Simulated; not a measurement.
**CsCl: strain and displacement**

```
Cs Cl
1.0
     4.12300    0.00000    0.00000
     0.00000    4.12300    0.00000
     0.00000    0.00000    4.12300
Cs Cl
1 1
Cartesian
  0.0000 0.0000 0.0000
  2.0615 2.0615 2.0615
```

Atom numbers follow the list: Cs1, Cl2.

The cell is COD entry 9008789, as deposited and not checked against the literature; nothing was relaxed.

No spin–orbit coupling, which matters for the heavy atoms here.

Computed with DFT, PBEsol, all-electron LAPW, scalar-relativistic.

Sampling and basis: a Γ-centred 6×6×6 k mesh, Fermi–Dirac smearing of 0.03 eV, basis error target 1 meV/atom, no spin polarisation.

The unchanged cell is at -0.66 GPa.

x, y and z are the Cartesian axes of the cell as listed; fractional coordinates follow a strain, and an engineering shear is twice the off-diagonal strain component.

(1) With this change (equal xy, yz and zx engineering shear strains of -2 %), what becomes of the energy and stress and gap?

(2) With this change (equal xy, yz and zx engineering shear strains of -1 %), what becomes of the energy and stress and gap?

(3) With this change (equal xy, yz and zx engineering shear strains of +1 %), what becomes of the energy and stress and gap?

(4) With this change (equal xy, yz and zx engineering shear strains of +2 %), what becomes of the energy and stress and gap?

Answers

(1) Energy change under 1 meV/atom; stress change (xx, yy, zz, yz, xz, xy) 0.04, 0.04, 0.04, 0.15, 0.15, 0.15 GPa, compression positive; gap on the k mesh 5.06 → 5.04 eV.

(2) Energy change under 1 meV/atom; stress change (xx, yy, zz, yz, xz, xy) 0.01, 0.01, 0.01, 0.07, 0.07, 0.07 GPa, compression positive; gap on the k mesh 5.06 → 5.05 eV.

(3) Energy change under 1 meV/atom; stress change (xx, yy, zz, yz, xz, xy) 0.01, 0.01, 0.01, -0.06, -0.06, -0.06 GPa, compression positive; gap on the k mesh 5.06 → 5.06 eV.

(4) Energy change under 1 meV/atom; stress change (xx, yy, zz, yz, xz, xy) 0.03, 0.03, 0.03, -0.11, -0.11, -0.11 GPa, compression positive; gap on the k mesh 5.06 → 5.05 eV.

Cost: 5 timed runs behind this (inputs of 2 atoms) took 7.2 to 8.9 s of wall time each (median 8 s), on one thread of Arm Neoverse V1 or Intel Xeon Platinum 8488C (Sapphire Rapids). Launch command: `dft run input.yaml --threads 1 --pin off --max-ram 3072MiB --backend cpu --events-out ev --progress --plain --runs-dir out`. The hosts were shared with other jobs. The program was a development build.
